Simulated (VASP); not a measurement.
**AgAu under changes of volume**

One of the cells (16.348 Å³/atom); the others are scaled copies at fixed shape and fractional positions:

```xyz
2
Lattice="2.8583 0.0000 0.0000 -1.4291 2.4753 0.0000 0.0000 0.0000 4.6212" Properties=species:S:1:pos:R:3 pbc="T T T"
Au    1.4291    0.8251    0.0000
Ag    0.0000    0.0000    2.3106
```

The cell comes from a database or a generator and needn't be the stable form of this composition.

```yaml
Program: VASP 6.6.1
Functional: LDA
Potentials_or_basis: VASP PAW LDA potentials, release 64 (Au, Ag)
Cutoff: 520 eV
k_mesh: 8 × 8 × 6
Occupations: fermi-dirac, width 0.05 eV
Spin: no spin polarisation
```

| volume (Å³/atom) | energy over the lowest point (meV/atom) | pressure (GPa) |
| --- | --- | --- |
| 15.694 | ? | ? |
| 16.021 | 3.59 | 3.5 |
| 16.348 | 0.00 | 0.0 |
| 16.675 | 3.11 | -3.0 |
| 17.002 | 11.94 | -5.6 |

Question: What does the run at 15.694 Å³/atom give?

Answer: Energy over the lowest point 14.89 meV/atom; pressure 7.5 GPa.

Worked out: A Birch-Murnaghan fit of order 2 (a polynomial in V^(-2/3)) to the other rows has its minimum at 16.36 Å³/atom with B0 = V·E''(V) = 159 GPa at fixed shape and positions, which overstates the stiffness. It gives 14.30 meV/atom at 15.694 Å³/atom, against the run's 14.89, and -dE/dV = 7.1 GPa, against 7.5.

Energies are extrapolated to zero smearing.

Run times: 4 timed runs behind this (LDA equation of state; inputs of 2 atoms) took 17 to 18 s of wall time each, on one MPI rank of AMD EPYC 7R13 (Zen 3). Launch command: `mpirun -np 1 vasp_std > vasp.out`. The hosts were shared, so the times are rough.
